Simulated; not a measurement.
SnS:

```
CELL_PARAMETERS angstrom
0.00000 3.26514 3.26514
3.26514 0.00000 3.26514
3.26514 3.26514 0.00000
ATOMIC_POSITIONS crystal
Sn 0.00000 0.00000 0.00000
S 0.25000 0.25000 0.25000
```

Measurements of this composition are mostly on another form, of space group No. 62.

* Program: an electronic-structure code
* Task: relaxation of cell and atoms
* Functional: B3LYP
* Potentials or basis: built-in PAW
* Cutoff: 420 eV (not typed: the program's choice for these potentials)
* k mesh: 4 × 4 × 4
* Occupations: fermi-dirac, width 0.05 eV
* Spin: no spin polarisation

At the start: volume 34.81 Å³/atom.

**Question.** Where does the relaxation end?

**Answer.** It ends after 4 steps and the volume is 35.81 Å³/atom (+2.9 %); space group F-43m (No. 216, to 0.05 Å).

The path:
| step | energy change (eV) | largest force (eV/Å) | volume (Å³) |
| --- | --- | --- | --- |
| 1 | 0.0000 | 0.0000 | 69.62 |
| 2 | -0.0053 | 0.0000 | 72.22 |
| 3 | -0.0060 | 0.0000 | 71.61 |
| 4 | -0.0062 | 0.0000 | 71.61 |

Final structure:
```cif
data_structure
_symmetry_space_group_name_H-M 'P 1'
_symmetry_Int_Tables_number 1
_cell_length_a 4.6613
_cell_length_b 4.6613
_cell_length_c 4.6613
_cell_angle_alpha 60.000
_cell_angle_beta 60.000
_cell_angle_gamma 60.000
_cell_volume 71.61
loop_
_atom_site_label
_atom_site_type_symbol
_atom_site_fract_x
_atom_site_fract_y
_atom_site_fract_z
_atom_site_occupancy
Sn1 Sn 0.00000 0.00000 0.00000 1
S1 S 0.25000 0.25000 0.25000 1
```

Caveat: the plane-wave basis is chosen anew once the cell has moved, so the energies of steps on either side of that aren't comparable; the PAW data sets come from PBE, with cores solved anew for the run's functional, which leaves a small shift of forces and pressure.

The B3LYP cell relaxation behind this (2 atoms in its input) took 61 s of wall time on one NVIDIA H100 GPU, with 2 threads of AMD EPYC 7R13 (Zen 3). The host was shared, and the program was a development build.
